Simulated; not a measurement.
**CsAu under strains and displacements**

Theory: DFT PBE, scalar-relativistic, plane waves, PAW.

Settings: cutoff 420 eV, Γ-centred mesh 6×6×6 on the computed 2-atom cell, Gaussian smearing of 0.02 eV; no spin polarisation.

Reference cell:

```
Cs Au
1.0
     4.25800    0.00000    0.00000
     0.00000    4.25800    0.00000
     0.00000    0.00000    4.25800
Cs Au
1 1
Direct
  0.50000 0.50000 0.50000
  0.00000 0.00000 0.00000
```

Each variant moves atoms of this cell by the vectors given, if any (Å), and then applies a symmetric strain (tensor components, Cartesian axes). The reference cell isn't relaxed at this level. Energies are per atom at zero smearing, counted from the lowest variant. Pressure is positive in compression.

1. strain (xx yy zz yz xz xy, %) 3.63 2.16 2.77 0.00 1.00 0.00; moves: Cs1 (0.024, 0.000, -0.018); Au2 (-0.024, 0.000, 0.018)
2. strain (xx yy zz yz xz xy, %) -1.32 -4.32 -1.32 0.00 0.00 0.00
3. strain (xx yy zz yz xz xy, %) -1.53 -1.53 -1.53 0.00 0.00 0.00
4. strain (xx yy zz yz xz xy, %) 3.83 3.83 3.83 0.00 0.00 0.00
5. strain (xx yy zz yz xz xy, %) -0.97 -0.97 -0.97 6.00 -6.00 -6.00
6. strain (xx yy zz yz xz xy, %) 4.21 4.21 4.21 6.00 6.00 -6.00; moves: Cs1 (0.087, 0.087, -0.087); Au2 (-0.087, -0.087, 0.087)
7. strain (xx yy zz yz xz xy, %) 2.60 8.60 2.60 -0.71 0.72 0.71; moves: Cs1 (0.002, -0.030, -0.002); Au2 (-0.002, 0.030, 0.002)
8. strain (xx yy zz yz xz xy, %) 5.71 2.71 2.71 -0.11 0.70 0.70; moves: Cs1 (0.115, -0.068, -0.068); Au2 (-0.115, 0.068, 0.068)
9. no strain; moves: Cs1 (0.019, 0.146, 0.028)

```
variant  ΔE (meV/atom) P (GPa) largest force (eV/Å) gap on mesh (eV) space group
      1            0.0    -0.03                  0.04              1.08           Pm
      2           34.8     2.23                  0.00              0.84       P4/mmm
      3           22.9     1.76                  0.00              0.90        Pm-3m
      4            0.2    -0.31                  0.00              1.13        Pm-3m
      5           57.9     2.31                  0.00              0.89         R-3m
      6           83.1     0.79                  0.59              1.15          R3m
      7            7.4    -0.48                  0.03              1.06           Cm
      8           16.9    -0.01                  0.22              1.22           Cm
      9           13.4     1.08                  0.14              1.01           P1
```

Spin-orbit coupling is left out, which matters for the bands of heavy elements.

Cost: 9 timed runs behind this (PBE single point; inputs of 2 atoms) took 0.86 to 5.6 s of wall time each (median 2.5 s), on one thread (processor not recorded). The program was a development build.
